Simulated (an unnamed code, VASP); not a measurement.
**H4C in VASP and in the unnamed code**

File INCAR:

```
PREC = Accurate
ENCUT = 520
EDIFF = 1E-6
ISMEAR = 0
SIGMA = 0.05
LREAL = F
LASPH = T
NELM = 80
ALGO = Normal
ISIF = 2
LWAVE = F
LCHARG = F
GGA = PE
IVDW = 12
NBANDS = 12
```

The input KPOINTS:

```
regular mesh
0
Gamma
  6 6 6
```

POSCAR

```
H4C
1.0
   -2.4789246809      2.4789246809      2.4789246809
    2.4789246809     -2.4789246809      2.4789246809
    2.4789246809      2.4789246809     -2.4789246809
H C
4 1
Direct
    0.0000000000      0.0000000000      0.7463128700
    0.7463128700      0.0000000000      0.0000000000
    0.0000000000      0.7463128700      0.0000000000
    0.2536871300      0.2536871300      0.2536871300
    0.0000000000      0.0000000000      0.0000000000
```

Input for the unnamed code:

```yaml
crystal:
  lattice:
    - [-2.4789246809, 2.4789246809, 2.4789246809]
    - [2.4789246809, -2.4789246809, 2.4789246809]
    - [2.4789246809, 2.4789246809, -2.4789246809]
  atoms:
    - { symbol: H, position: [0.0, 0.0, 0.74631287] }
    - { symbol: H, position: [0.74631287, 0.0, 0.0] }
    - { symbol: H, position: [0.0, 0.74631287, 0.0] }
    - { symbol: H, position: [0.25368713, 0.25368713, 0.25368713] }
    - { symbol: C, position: [0.0, 0.0, 0.0] }
basis:
  ecutwfc: 420
kpoints:
  mp_grid: { grid: [6, 6, 6] }
hamiltonian:
  xc: pbe
  dispersion: d3bj
scf:
  occupations: { method: gaussian, width: 0.05 }
output:
  forces: true
  stress: true
  eigenvalues: true
```

The cell comes from a database or a generator and needn't be the stable form of this composition.

Alike in both runs: task single point; functional PBE; dispersion D3(BJ); k mesh 6 × 6 × 6; occupations gaussian, width 0.05 eV; no spin polarisation.

```csv
,VASP,unnamed code
version,VASP 6.6.1,unnamed code
potentials or method,"VASP PAW PBE potentials, release 64 (H, C)","scalar-relativistic, plane waves, PAW"
plane-wave cutoff (eV),520,420
valence electrons in the cell,8,8
```

The unnamed code gave:

```
gap on the k mesh at the Fermi level (eV) : 7.70
least direct gap on the mesh (eV)         : 7.70
pressure (GPa)                            : 0.5
rms of the force components (eV/Å)        : 0.113
```

Problem. Which values does VASP return?

Solution. gap on the k mesh at the Fermi level (eV): 7.69; least direct gap on the mesh (eV): 7.69; pressure (GPa): 0.4; rms of the force components (eV/Å): 0.124.

Atom by atom the forces differ by 0.011 eV/Å (rms over components). The functional is the same, so the differences come from potentials, cutoffs and numerics.

A k mesh can miss the band edges. Expect the measured gap to be larger: semilocal functionals such as PBE lack the derivative discontinuity.

Cost of the runs:

- unnamed code: 1 s of wall time on 1 thread (processor not recorded), started by `dft run input.yaml --threads 1 --pin off --max-ram 1228MiB --backend cpu --events-out ev --progress --plain --runs-dir out`.

Each run was timed once on a shared host, so it is rough. A run may also have computed things that aren't shown. The unnamed code was a development build. These times show the scale of the cost.
